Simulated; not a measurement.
A plane-wave DFT run (scalar-relativistic PAW potentials unless the input names others): input and command.

```yaml
crystal:
  lattice:
    - [3.1109907968, -3.1492082404, 0.0]
    - [3.1109907968, 3.1492082404, 0.0]
    - [0.0, 0.0, 5.4951647143]
  atoms:
    - { symbol: Cu, position: [0.7899646342, 0.7899646342, 0.5] }
    - { symbol: Cu, position: [0.2100353658, 0.2100353658, 0.5] }
    - { symbol: Cu, position: [0.8122810446, 0.8122810446, 0.0] }
    - { symbol: Cu, position: [0.1877189554, 0.1877189554, 0.0] }
    - { symbol: Cu, position: [0.2771205196, 0.7228794804, 0.2738274458] }
    - { symbol: Cu, position: [0.2771205196, 0.7228794804, 0.7261725542] }
    - { symbol: Cu, position: [0.7228794804, 0.2771205196, 0.7261725542] }
    - { symbol: Cu, position: [0.7228794804, 0.2771205196, 0.2738274458] }
    - { symbol: O, position: [0.5, 0.5, 0.0] }
basis:
  ecutwfc: 420
kpoints:
  mp_grid: { grid: [8, 8, 8] }
hamiltonian:
  x: pbe
scf:
  occupations: { method: gaussian, width: 0.1 }
  max_iter: 60
output:
  forces: true
  eigenvalues: true
  stress: true
```

```bash
dft run input.yaml --threads 1 --pin off --max-ram 2560MiB --backend cpu --events-out ev --progress --plain --runs-dir out
```

Task: What is wrong with this input?

Result: The program refuses it, because of a misspelt key (the key hamiltonian.xc typed as x). With the key spelt rightly it is accepted.

Abridged log:
```
Error: YAML parse error: error: line 21 column 3: unknown field `x`, expected one of xc, dispersion, noncollinear_xc, pseudopotentials, hubbard, deformation_potential_offset, integrals
  --> <input>:21:3
   |
19 |   mp_grid: { grid: [8, 8, 8] }
20 | hamiltonian:
21 |   x: pbe
   |   ^ unknown field `x`, expected one of xc, dispersion, noncollinear_xc, pseudopotentials, hubbard, deformation_potential_offset, integrals
22 | scf:
23 |   occupations: { method: gaussian, width: 0.1 }
   |
```